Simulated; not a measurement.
# Magnetic orders of MnSe

The calculation used DFT PBE, scalar-relativistic, plane waves, PAW.

```xyz
4
Lattice="3.8594 0.0000 0.0000 -1.9297 3.3423 0.0000 0.0000 0.0000 5.9724" Properties=species:S:1:pos:R:3 pbc="T T T"
Mn    0.0000    0.0000    0.0000
Mn    0.0000    0.0000    2.9862
Se    1.9297    1.1141    1.4931
Se    0.0000    2.2282    4.4793
```

| Item | Value |
| --- | --- |
| plane-wave cutoff | 420 eV |
| Γ-centred k-mesh | 12×12×8 |
| occupation rule | Gaussian smearing, 0.1 eV |
| list of starting moments (μB, in atom order) | 4 4 0 0 |
| check for lower electronic states after the SCF | off |

Each order was relaxed in cell and atoms. Signs run over the atoms with starting moments. Site moments are spin moments in atom-centred spheres that scale with the neighbour distance. The states are those that the runs reached from these starts; a lower one can exist.

Task: Order the starts by the energy of the state that they reach, lowest first.
A. ferromagnetic
B. antiferromagnetic in the cell, signs +-
C. no spin

Result: B (0.00 meV/atom), A (116 meV/atom), C (452 meV/atom).

```csv
start,ends,energy above lowest (meV/atom),site moments (μB),gap on mesh (eV),volume (Å³/atom)
no spin,non-magnetic,452,none over 0.05,metal,14.81
ferromagnetic,ferromagnetic,116,"Mn +3.94 (×2), Se +0.06 (×2)",metal,19.06
"antiferromagnetic in the cell, signs +-",antiferromagnetic,0.00,"Mn +4.04, Mn -4.04",0.07,19.15
```

This form isn't the usual stable structure of the compound.

Cost: 3 runs of about 9.9 core-minutes in all, on Arm Neoverse V1 (shared hosts).